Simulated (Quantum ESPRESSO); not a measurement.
Crystal: HfPbO3.

```
CELL_PARAMETERS angstrom
4.15548 0.00000 0.00000
0.00000 4.15548 0.00000
0.00000 0.00000 4.15548
ATOMIC_POSITIONS crystal
Pb 0.00000 0.00000 0.00000
Hf 0.50000 0.50000 0.50000
O 0.50000 0.50000 0.00000
O 0.50000 0.00000 0.50000
O 0.00000 0.50000 0.50000
```

The cell comes from a database or a generator and needn't be the stable form of this composition.

Base run:

* Program: Quantum ESPRESSO 7.5
* Functional: PBEsol
* Potentials or basis: GBRV 1.5 PBEsol
* Cutoff: 612 eV
* Density cutoff: 4898 eV
* k mesh: 7 × 7 × 7
* Occupations: fermi-dirac, width 0.05 eV
* Spin: no spin polarisation
* Hubbard terms: Hf d U = 5 eV

Its results: band gap on the k mesh 2.54 eV, indirect (least direct gap 2.71 eV); pressure -1.8 GPa.

Q: After a change of settings the same cell gave: band gap on the k mesh 2.53 eV, indirect (least direct gap 2.70 eV); pressure -1.0 GPa. Which change was it?
A. hubbard terms from Hf d U = 5 eV to Hf d U = 6 eV
B. hubbard terms from Hf d U = 5 eV to Hf d U = 1 eV
C. hubbard terms from Hf d U = 5 eV to none

A: A.

Caveats: spin-orbit coupling is left out, which as a rule narrows the gap of such compounds by several tenths of an eV; an odd mesh through Γ misses points on the zone boundary, where band edges often lie.

Wall-clock times with 5 atoms in the input: PBEsol single point, 28 s; PBEsol+U single point (7 runs), 34 to 42 s each. They ran on 2 MPI ranks of AMD EPYC 7R43 (Zen 3). The times give a sense of scale, and aren't a controlled comparison. The hosts were shared with other jobs.
